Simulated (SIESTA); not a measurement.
Runs of SIESTA 5.4.2 on SiC (Moissanite 3C). Symmetry: F-43m, No. 216, cubic system. Conventional cell: a = 4.358 Å, b = 4.358 Å, c = 4.358 Å, α = 90.00°, β = 90.00°, γ = 90.00°. Si (site symmetry -43m) has 4 C at 1.89 Å as nearest neighbours. Around C (site symmetry -43m) lie 4 Si at 1.89 Å. 

| task | level | potentials or basis | gap on the mesh (eV) | pressure (GPa) |
| --- | --- | --- | --- | --- |
| single point | PBEsol | PseudoDojo 0.4 standard (PBEsol files), DZP (energy shift 0.003 Ry) | 1.22 | 2.9 |
| band structure | BLYP | PseudoDojo 0.4 standard (PBE files), DZP (energy shift 0.003 Ry) | (a) | (b) |
| band structure | vdW-DF-cx | PseudoDojo 0.4 standard (PBE files), DZP (energy shift 0.003 Ry) | 1.31 | 5.0 |
| band structure | AM05 | PseudoDojo 0.4 standard (PBEsol files), DZP (energy shift 0.003 Ry) | 1.22 | 2.3 |

Alike in all rows: no spin polarisation; cell as given; k mesh 10 × 10 × 10; smearing fermi-dirac 0.05 eV; grid cutoff 500 Ry; energy shift 0.003 Ry.

**Question.** Estimate the missing entries.

**Answer.** (a) 1.68; (b) 13.0.

Caveats: the basis of atomic orbitals isn't converged, which shifts pressures, moduli and gaps; the potentials were made for another functional, which shifts forces and pressure (some runs).

A k mesh can miss the band edges.

Wall time of the runs with 2 atoms in the input: PBEsol single point, 32 s; BLYP band structure, 43 s; AM05 band structure, 43 s; vdW-DF-cx band structure, 62 s. They ran on one thread of Arm Neoverse V1 or Arm Neoverse V2. Launch command of the longest: `siesta SiC.fdf > SiC.out 2>&1`. The times give a sense of scale, and aren't a controlled comparison. The hosts were shared, so the times are rough.
